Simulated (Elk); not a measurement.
Crystal: SnS.

```
Sn S
1.0
     2.07400   -5.74000    0.00000
     2.07400    5.74000    0.00000
     0.00000    0.00000    4.17700
Sn S
2 2
Direct
  0.12000 0.88000 0.75000
  0.88000 0.12000 0.25000
  0.34900 0.65100 0.75000
  0.65100 0.34900 0.25000
```

Measurements of this composition are mostly on another form, of space group No. 62.

Base run:

```yaml
Program: Elk 11.2.3 (patched build)
Functional: PBEsol
Potentials_or_basis: APW+lo
rgkmax: 8
k_mesh: 7 × 7 × 7
Occupations: fermi-dirac, width 0.05 eV
Spin: no spin polarisation
```

Its results: band gap on the k mesh 0.78 eV, indirect (least direct gap 0.91 eV).

Q: The run is repeated on the same cell with these changes: functional from PBEsol to TB-mBJ. What comes out?

A: Band gap on the k mesh 1.07 eV, indirect (least direct gap 1.34 eV).

Caveats: spin-orbit coupling is left out, which moves the levels of the heavy elements; the mesh misses the band edges, which the band path finds closer together; the cell was measured hot, at 905 K; some core charge leaks from the spheres; this is a model potential without an energy functional, so only levels have meaning (some runs).

Wall-clock times with 4 atoms in the input: PBEsol band structure, 29 s; TB-mBJ band structure, 3.9 min. They ran on 8 threads of Intel Xeon 6975P-C (Granite Rapids). Launch command: `OMP_NUM_THREADS=8 elk`. Each time covers all that its run computed. The hosts were shared with other jobs, which can slow a run.
